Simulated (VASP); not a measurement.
Runs of VASP 6.6.1 on BaAlSiH. It takes space group P3m1 (No. 156, trigonal). The conventional cell has a = 4.295 Å, b = 4.295 Å, c = 5.215 Å, α = 90.00°, β = 90.00°, γ = 120.00°. Ba (site symmetry 3m) is surrounded by 3 H at 2.58 Å. Around Al (site symmetry 3m) lie 1 H at 1.72 Å. Around Si (site symmetry 3m) lie 3 Al at 2.51 Å. H (site symmetry 3m) has 1 Al at 1.72 Å as nearest neighbours. The cell comes from a database or a generator and needn't be the stable form of this composition.

```csv
cell,gap on the mesh (eV),pressure (GPa),largest force (eV/Å)
"P3m1, 20.83 Å³/atom",1.13,1.5,0.09
"P3m1, 22.55 Å³/atom",1.10,-2.5,(b)
"P3m1, 23.12 Å³/atom",1.09,(a),0.16
"P3m1, 20.26 Å³/atom",1.14,3.2,0.17
```

Alike in all rows: task single point; level PBE; potentials or basis VASP PAW PBE potentials, release 64 (Ba_sv, Al, Si, H); no spin polarisation; k mesh 5 × 5 × 3; cutoff (eV) 520; smearing gaussian 0.01 eV.

Task: Fill in the values left out.

Result: (a) -3.5; (b) 0.10.

Caveats: spin-orbit coupling is left out, which moves the levels of the heavy elements; an odd mesh through Γ misses points on the zone boundary, where band edges often lie.

A k mesh can miss the band edges, and the runs leave out spin-orbit coupling on Ba.

Timing: 4 timed runs behind this (PBE single point; inputs of 4 atoms) took 16 to 21 s of wall time each, on one MPI rank of Intel Xeon 6975P-C (Granite Rapids). Launch command: `mpirun -np 1 vasp_std > vasp.out`. The hosts were shared with other jobs, which can slow a run.
